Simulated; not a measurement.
BeNi under changes of volume

One of the cells (8.657 Å³/atom); the others are scaled copies at fixed shape and fractional positions:

```
Ni Be
1.0
     2.58700    0.00000    0.00000
     0.00000    2.58700    0.00000
     0.00000    0.00000    2.58700
Ni Be
1 1
Direct
  0.50000 0.50000 0.50000
  0.00000 0.00000 0.00000
```

The cell comes from a database or a generator and needn't be the stable form of this composition.

* Program: an electronic-structure code
* Functional: PBEsol
* Potentials or basis: all-electron LAPW, scalar-relativistic
* Cutoff: 305 eV (chosen from the basis error)
* Basis error allowed: 0.0005 eV/atom
* k mesh: 10 × 10 × 10
* Occupations: fermi-dirac, width 0.05 eV
* Spin: collinear spin, ferromagnetic start
* Starting moments: [1.0, 0.0] μB

```csv
volume (Å³/atom),energy over the lowest point (meV/atom),pressure (GPa)
8.137,?,?
8.311,7.42,7.9
8.484,1.38,3.4
8.657,0.00,-0.7
8.830,2.82,-4.4
9.003,9.43,-7.7
9.176,19.45,-10.7
```

Task: What does the run at 8.137 Å³/atom give?

Result: Energy over the lowest point 18.63 meV/atom; pressure 12.9 GPa.

Worked out: A Birch-Murnaghan fit of order 3 (a polynomial in V^(-2/3)) to the other rows has its minimum at 8.62 Å³/atom with B0 = V·E''(V) = 198 GPa and B' = 4.2. It gives 18.72 meV/atom at 8.137 Å³/atom, against the run's 18.63, and -dE/dV = 13.0 GPa, against 12.9.

Energies are extrapolated to zero smearing.

Caveats: the starting moments weren't kept.

Timing: 7 timed runs behind this (PBEsol single point; inputs of 2 atoms) took 12 s of wall time each, on 2 threads of Arm Neoverse V1. Launch command: `dft run input.yaml --threads 2 --pin off --max-ram 6144MiB --backend cpu --events-out ev --progress --plain --runs-dir out`. The hosts were shared, and the program was a development build.
